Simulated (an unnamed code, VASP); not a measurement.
Given: the input of a run of VASP 6.6.1 on As.

POSCAR

```
As
1.0
    2.7036817444      0.0000000000      0.0000000000
    0.0000000000      2.7036817444      0.0000000000
    0.0000000000      0.0000000000      2.7036817444
As
1
Direct
    0.5000000000      0.5000000000      0.5000000000
```

Contents of INCAR.step1:

```
SYSTEM = As
PREC = Accurate
ENCUT = 520
EDIFF = 1E-5
ISMEAR = -1
SIGMA = 0.05
LREAL = .False.
LASPH = .True.
NELM = 80
ALGO = Normal
ISIF = 2
LWAVE = .True.
LCHARG = .False.
GGA = PE
```

The input INCAR.step2:

```
SYSTEM = As
PREC = Accurate
ENCUT = 520
EDIFF = 1E-6
ISMEAR = -1
SIGMA = 0.05
LREAL = .False.
LASPH = .True.
NELM = 80
ALGO = Normal
ISIF = 2
LWAVE = .False.
LCHARG = .False.
GGA = PE
LHFCALC = .True.
HFSCREEN = 0.2
AEXX = 0.4
PRECFOCK = Fast
ISTART = 1
```

The input KPOINTS:

```
Automatic mesh
0
Gamma
  5 5 5
  0 0 0
```

Potentials or basis: VASP PAW PBE potentials, release 64 (As).

Launch:

```console
$ cat potpaw_PBE.64/As/POTCAR > POTCAR
$ cp INCAR.step1 INCAR
$ mpirun -np 1 vasp_std > vasp.out
$ cp INCAR.step2 INCAR
$ mpirun -np 1 vasp_std > vasp.out
```

Question: Translate it to the unnamed code. Potentials there: unnamed-code PAW.

Answer: As run (the cutoff follows the program's own potentials):

The input input.yaml:

```yaml
crystal:
  lattice:
    - [2.7036817444, 0.0, 0.0]
    - [0.0, 2.7036817444, 0.0]
    - [0.0, 0.0, 2.7036817444]
  atoms:
    - { symbol: As, position: [0.5, 0.5, 0.5] }
hamiltonian:
  xc: { exchange: pbe, correlation: pbe, exx: { coeff: 0.4, omega: 0.2 } }
  pseudopotentials: { kind: paw }
kpoints:
  mp_grid: { grid: [5, 5, 5] }
scf:
  occupations: { method: fermi_dirac, width: 0.05 }
output:
  forces: true
  stress: true
  eigenvalues: true
```

Potentials or basis: unnamed-code PAW.

The run is started by

```bash
$ dft run input.yaml --threads 2 --pin off --max-ram 5632MiB --backend cpu --events-out ev --progress --plain --runs-dir out
```

Both were run:

|  | VASP | unnamed code | unnamed code less VASP |
| --- | --- | --- | --- |
| gap on the k mesh at the Fermi level (eV) | none | none | - |
| pressure (GPa) | -4.3 | -3.3 | +1.03 |

A gap of «none» marks a metal or a gap that the smearing closes. The two sets of potentials don't hold the same shells in valence.

Caveats: the k mesh is coarse (spacing up to 0.46 Å⁻¹), so the values aren't converged, least of all with exact exchange; the PAW data sets were made with another functional, which shifts forces and pressure a little (VASP); the PAW data sets come from PBE, with cores solved anew for the run's functional, which leaves a small shift of forces and pressure (unnamed code); the thresholds are loose for stress (unnamed code).

How long it took:

|  | VASP | unnamed code |
| --- | --- | --- |
| wall time | not given | 8.4 s |
| run on | 1 core | 2 threads |
| processor | Intel Xeon 6975P-C (Granite Rapids) | AMD EPYC 7R13 (Zen 3) |
| GPUs | none | 1 NVIDIA H100 GPU |
| launch command | `mpirun -np 1 vasp_std > vasp.out` | not recorded |

Each time is that of a single run on a shared host, so it is rough. A run may also have computed things that aren't shown. The unnamed code was a development build. These times show the scale of the cost.
